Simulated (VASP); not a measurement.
# GaN (Fm-3m) in VASP: notebook

One crystal, GaN, is run at these levels: PBE; tasks: G0W0 quasiparticle levels.

Program: VASP 6.6.1. These are calculated values, not measurements. Logs are shortened: lines on timing, memory, paths and dates and some standing lists are left out, and cuts for length are marked.

### 1 The structure

It takes space group Fm-3m (No. 225, cubic). Conventional cell: a = 4.270 Å, b = 4.270 Å, c = 4.270 Å, α = 90.00°, β = 90.00°, γ = 90.00°. Around Ga (site symmetry m-3m) lie 6 N at 2.14 Å. N (site symmetry m-3m) is surrounded by 6 Ga at 2.14 Å.

Measurements of this composition are mostly on another form, of space group No. 186.

### 2 G0W0 quasiparticle levels, PBE

Contents of POSCAR:

```
GaN
1.0
    0.0000000000      2.1352350000      2.1352350000
    2.1352350000      0.0000000000      2.1352350000
    2.1352350000      2.1352350000      0.0000000000
Ga N
1 1
Direct
    0.0000000000      0.0000000000      0.0000000000
    0.5000000000      0.5000000000      0.5000000000
```

Contents of INCAR.step1:

```
SYSTEM = GaN
ALGO = Fast
EDIFF = 1E-8
ENCUT = 450
GGA = PE
ISMEAR = 0
LASPH = .True.
LCHARG = .False.
LREAL = .False.
LWAVE = .True.
NELM = 60
PREC = Accurate
SIGMA = 0.01
```

Contents of INCAR.step2:

```
SYSTEM = GaN
ALGO = Exact
EDIFF = 1E-8
ENCUT = 450
GGA = PE
ISMEAR = 0
ISTART = 1
LASPH = .True.
LCHARG = .False.
LOPTICS = .True.
LREAL = .False.
LWAVE = .True.
NBANDS = 86
NELM = 1
PREC = Accurate
SIGMA = 0.01
```

Contents of INCAR.step3:

```
SYSTEM = GaN
ALGO = EVGW0
EDIFF = 1E-8
ENCUT = 450
ENCUTGW = 50
GGA = PE
ISMEAR = 0
ISTART = 1
LASPH = .True.
LCHARG = .False.
LREAL = .False.
LWAVE = .False.
NBANDS = 86
NBANDSGW = 17
NELMGW = 1
NOMEGA = 48
PREC = Accurate
PRECFOCK = Fast
SIGMA = 0.01
```

Contents of KPOINTS:

```
k-points
0
Gamma
  3 3 3
  0 0 0
```

Potentials or basis: VASP PAW PBE potentials, release 64 (Ga_d_GW, N_GW).

Run with:

```console
cat potpaw_PBE.64/Ga_d_GW/POTCAR potpaw_PBE.64/N_GW/POTCAR > POTCAR
cp INCAR.step1 INCAR
mpirun -np 1 vasp_std > vasp.out
cp INCAR.step2 INCAR
mpirun -np 1 vasp_std > vasp.out
cp INCAR.step3 INCAR
mpirun -np 1 vasp_std > vasp.out
```

OUTCAR:

```text
SYSTEM = GaN
   EDIFF = 1E-8
   ENCUT = 450
   ENCUTGW = 50
   GGA = PE
   ISMEAR = 0
   ISTART = 1
   LASPH = .True.
   LREAL = .False.
   NELMGW = 1
   PREC = Accurate
   PRECFOCK = Fast

 Found      4 irreducible k-points:

 Following reciprocal coordinates:
            Coordinates               Weight
  0.000000  0.000000  0.000000      1.000000
  0.333333  0.000000  0.000000      8.000000
  0.333333  0.333333  0.000000      6.000000
 -0.333333  0.333333  0.000000     12.000000
   k-points           NKPTS =      4   k-points in BZ     NKDIM =     27   number of bands    NBANDS=     86
   number of dos      NEDOS =    301   number of ions     NIONS =      2
   total plane-waves  NPLWV =  13824
   dimension x,y,z NGX =    24 NGY =   24 NGZ =   24
   dimension x,y,z NGXF=    48 NGYF=   48 NGZF=   48
   ions per type =               1   1
   NGX,Y,Z   is equivalent  to a cutoff of  13.21, 13.21, 13.21 a.u.
   NGXF,Y,Z  is equivalent  to a cutoff of  26.43, 26.43, 26.43 a.u.
 SYSTEM =  GaN
   PREC   = accura    normal or accurate (medium, high low for compatibility)
   ISTART =      1    job   : 0-new  1-cont  2-samecut
   ICHARG =      0    charge: 1-file 2-atom 10-const
   ISPIN  =      1    spin polarized calculation?
   LNONCOLLINEAR =      F non collinear calculations
   LSORBIT =      F    spin-orbit coupling
   LASPH  =      T    aspherical Exc in radial PAW
   ENCUT  =  450.0 eV  33.07 Ry    5.75 a.u.   5.22  5.22  5.22*2*pi/ulx,y,z
   NELM   =     60;   NELMIN=  2; NELMDL=  0     # of ELM steps
   EDIFF  = 0.1E-07   stopping-criterion for ELM
   LREAL  =      F    real-space projection
   EDIFFG = 0.1E-06   stopping-criterion for IOM
   NSW    =      0    number of steps for IOM
   IBRION =     -1    ionic relax: 0-MD 1-quasi-New 2-CG
   NFREE  =      0    steps in history (QN), initial steepest desc. (CG)
   ISIF   =      0    stress and relaxation
   ISYM   =      3    0-nonsym 1-usesym 2-fastsym
   POTIM  = 0.5000    time-step for ionic-motion
   TEBEG  =    0.0;   TEEND  =   0.0 temperature during run
   PSTRESS=    0.0 pullay stress
   NELECT =      18.0000    total number of electrons
   NUPDOWN=      -1.0000    fix difference up-down
   EMIN   =  10.00;   EMAX   =-10.00  energy-range for DOS
   EFERMI =   0.00;   METHOD = LEGACY
   ISMEAR =     0;   SIGMA  =   0.01  broadening in eV -4-tet -1-fermi 0-gaus
   EFERMI_NEDOS =   21; number of points for ismear=-14 and -15
   IALGO  =     38    algorithm
   IMIX   =      4    mixing-type and parameters
     AMIX     =   0.40;   BMIX     =  1.00
     AMIX_MAG =   1.60;   BMIX_MAG =  1.00
  volume/ion in A,a.u.               =       9.74        65.70
  Fermi-wavevector in a.u.,A,eV,Ry     =   1.594814  3.013761 34.605481  2.543431
  Thomas-Fermi vector in A             =   2.692830
   LORBIT       =      0    0 simple, 1 ext, 2 COOP (PROOUT), +10 PAW based schemes
   GGA     = PE    functional components
   LHFCALC =     T    Hartree Fock is set to
   PRECFOCK=fast      Normal, Fast or Accurate (Low or Medium for compatibility)
   ENCUT4O =  -1.0   cutoff for four orbital integrals eV
   NKREDX  =     1    reduce k-point grid by
   NKREDY  =     1    reduce k-point grid by
   NKREDZ  =     1    reduce k-point grid by
   AEXX    =    1.0000 exact exchange contribution
   HFSCREEN=    0.0000 screening length (either q_TF or 0.3 A-1)
   HFSCREENC=   0.0000 screening length for correlation (either q_TF or 0.3 A-1)
   ENCUTFOCK=  -1.0 apply spherical cutoff to Coloumb kernel
   IVDW    =     0    specifies the selected vdW correction
   LEPSILON=     F    determine dielectric tensor
   LRPA    =     F    only Hartree local field effects (RPA)
   LRPAFORCE           =     F    calculate RPA forces
   ENCUTGW             =  50.0    cutoff for response function in eV
   ENCUTGWSOFT         =  40.0    soft cutoff for Coulomb kernel in GW response function in eV
   ENCUTLF             =  -1.0    cutoff for local field effects
   NELMGW              =     1    number of iterations in solving QP/BSE equation
   NELMHF              =     1    number of iterations in the inner HF iteration
   NKREDLFX            =     1    NKREDLFY  =   1   NKREDLFZ  =   1
 non-spin polarized calculation
 Gauss-broadening in eV      SIGMA  =   0.01
  energy-cutoff  :      450.00
  volume of cell :       19.47
 maximum number of plane-waves:       432
 NGX is ok and might be reduce to    24
  NGX = 12; NGY = 12; NGZ = 12
   NGX = 11   NGY = 11   NGZ = 11
 maximum number of plane-waves:        18
 NGX is ok and might be reduce to    10

 QP shifts <psi_nk| G(iteration)W_0 |psi_nk>: iteration 1
 for sc-GW calculations column KS-energies equals QP-energies in previous step
 and V_xc(KS)=  KS-energies - (<T + V_ion + V_H > + <T+V_H+V_ion>^1  + <V_x>^1)

 k-point   1 :       0.0000    0.0000    0.0000
  band No.  KS-energies  QP-energies   sigma(KS)   V_xc(KS)     V^pw_x(r,r')   Z            occupation Imag(sigma)

      1      -9.5376     -10.3708     -15.5098     -14.4207     -24.1393       0.7651       2.0000       1.4712
      2      -6.8856     -10.9157     -27.1472     -21.6616     -35.0060       0.7347       2.0000       0.2548
      3      -6.8856     -10.9157     -27.1472     -21.6616     -35.0060       0.7347       2.0000       0.2548
      4      -6.8856     -10.9157     -27.1472     -21.6616     -35.0060       0.7347       2.0000       0.2548
      5      -6.7935     -10.9771     -27.5237     -21.8539     -35.4739       0.7379       2.0000       0.3105
      6      -6.7935     -10.9771     -27.5237     -21.8539     -35.4739       0.7379       2.0000       0.3105
[... 9 lines left out ...]
     16      22.6723      23.6099     -11.3769     -12.5947      -4.4060       0.7699       0.0000      -0.5696
     17      23.3076      23.2850      -9.0161      -8.9869      -2.3546       0.7728       0.0000      -0.3741

 k-point   2 :       0.3333    0.0000    0.0000
  band No.  KS-energies  QP-energies   sigma(KS)   V_xc(KS)     V^pw_x(r,r')   Z            occupation Imag(sigma)

      1      -7.6677      -8.5800     -16.8557     -15.5741     -25.1861       0.7119       2.0000       1.0590
      2      -6.9641     -10.9777     -27.0896     -21.6024     -35.0834       0.7314       2.0000       0.3141
      3      -6.9641     -10.9777     -27.0896     -21.6024     -35.0834       0.7314       2.0000       0.3141
      4      -6.9019     -10.5804     -26.0893     -21.0538     -33.9943       0.7305       2.0000       0.3326
      5      -6.7247     -10.8405     -27.4575     -21.8787     -35.3416       0.7378       2.0000       0.2641
      6      -6.7247     -10.8405     -27.4575     -21.8787     -35.3416       0.7378       2.0000       0.2641
[... 9 lines left out ...]
     16      26.4436      26.9158     -11.7320     -12.3249      -5.1568       0.7965       0.0000      -0.5717
     17      32.8236      33.4642     -10.7920     -11.5740      -3.2433       0.8192       0.0000      -1.2143

 k-point   3 :       0.3333    0.3333    0.0000
  band No.  KS-energies  QP-energies   sigma(KS)   V_xc(KS)     V^pw_x(r,r')   Z            occupation Imag(sigma)

      1      -8.2414     -10.4796     -21.3873     -18.2900     -29.9334       0.7226       2.0000       0.7761
      2      -7.0062     -10.9692     -26.8910     -21.4681     -34.7429       0.7308       2.0000       0.2604
      3      -6.7184     -10.9348     -27.6276     -21.9390     -35.5847       0.7412       2.0000       0.3120
      4      -6.7057     -10.8019     -27.4065     -21.8683     -35.2663       0.7396       2.0000       0.2536
      5      -6.7057     -10.8019     -27.4065     -21.8683     -35.2663       0.7396       2.0000       0.2536
      6      -5.6748      -8.0670     -21.8734     -18.6040     -29.5240       0.7317       2.0000       0.6201
[... 9 lines left out ...]
     16      33.7031      34.5142     -11.3785     -12.3381      -4.0704       0.8452       0.0000      -1.1896
     17      33.7031      34.5142     -11.3785     -12.3381      -4.0704       0.8452       0.0000      -1.1896

 k-point   4 :      -0.3333    0.3333    0.0000
  band No.  KS-energies  QP-energies   sigma(KS)   V_xc(KS)     V^pw_x(r,r')   Z            occupation Imag(sigma)

      1      -7.8768     -10.6629     -23.4764     -19.5695     -31.9332       0.7131       2.0000       0.5914
      2      -6.9394     -10.8770     -26.8060     -21.4322     -34.6613       0.7327       2.0000       0.2754
      3      -6.8688     -10.9463     -27.2838     -21.7284     -35.3046       0.7340       2.0000       0.3246
      4      -6.8067     -10.8274     -27.1262     -21.6602     -34.9837       0.7356       2.0000       0.2648
      5      -6.6877     -10.8017     -27.4528     -21.9037     -35.3089       0.7414       2.0000       0.2495
      6      -4.5080      -6.4911     -21.5798     -18.9229     -29.2231       0.7464       2.0000       0.6360
[... 9 lines left out ...]
     16      30.1108      30.8110     -11.1532     -12.0552      -3.8149       0.7763       0.0000      -0.9868
     17      34.9388      36.0264     -12.0061     -13.3243      -4.4134       0.8250       0.0000      -1.4769
```

OUTCAR.step1:

```text
SYSTEM = GaN
   EDIFF = 1E-8
   ENCUT = 450
   GGA = PE
   ISMEAR = 0
   LASPH = .True.
   LREAL = .False.
[... 172 lines left out ...]
      0.00000      0.00000      0.00000         0.000000      0.000000     -0.000000
      2.13524      2.13524      2.13524        -0.000000     -0.000000      0.000000
 -----------------------------------------------------------------------------------
    total drift:                                0.000000     -0.000000     -0.000000

  FREE ENERGIE OF THE ION-ELECTRON SYSTEM (eV)
  ---------------------------------------------------
  free  energy   TOTEN  =       -10.6773697043 eV

  energy  without entropy=      -10.6773697043  energy(sigma->0) =      -10.67736970
```

OUTCAR.step2:

```text
SYSTEM = GaN
   EDIFF = 1E-8
   ENCUT = 450
   GGA = PE
[... 539 lines left out ...]
  --------------------------------------------------------------------------------------------------------------
     0.00000    20.48353    20.48353    20.48353    -0.00000    -0.00000     0.00000
     1.91613    34.86112    34.86112    34.86112    -0.00000    -0.00000     0.00000
     3.83226    27.15561    27.15561    27.15561    -0.00000    -0.00000     0.00000
     5.74839   -39.57300   -39.57300   -39.57300     0.00000     0.00000    -0.00000
     7.66452    -5.42685    -5.42685    -5.42685     0.00000     0.00000    -0.00000
     9.58065     9.32521     9.32521     9.32521     0.00000    -0.00000    -0.00000
[... 92 lines left out ...]
   187.78071     0.96605     0.96605     0.96605     0.00000     0.00000    -0.00000
   189.69684     0.96685     0.96685     0.96685     0.00000     0.00000    -0.00000
```

It took 10 s on 1 thread of Intel Xeon 6975P-C (Granite Rapids), shared host; peak memory 0.14 GiB.

The run converged, but some of its settings lie outside the range that counts as converged, so its numbers aren't taken as properties of the crystal.

What came out:

```yaml
Band_gap_on_the_k_mesh_mean-field_level: 2.07 eV, indirect (least direct gap 2.26 eV)
Quasiparticle_gap: 2.70 eV
Least_direct_quasiparticle_gap: 2.76 eV
```

Caveat: the k mesh is coarse (spacing up to 0.85 Å⁻¹), so the values aren't converged; bands, screening cutoff and mesh are small and nothing is extrapolated, so the quasiparticle values aren't converged; an odd mesh through Γ misses points on the zone boundary, where band edges often lie.

(Part 1 of 4 ends here.)
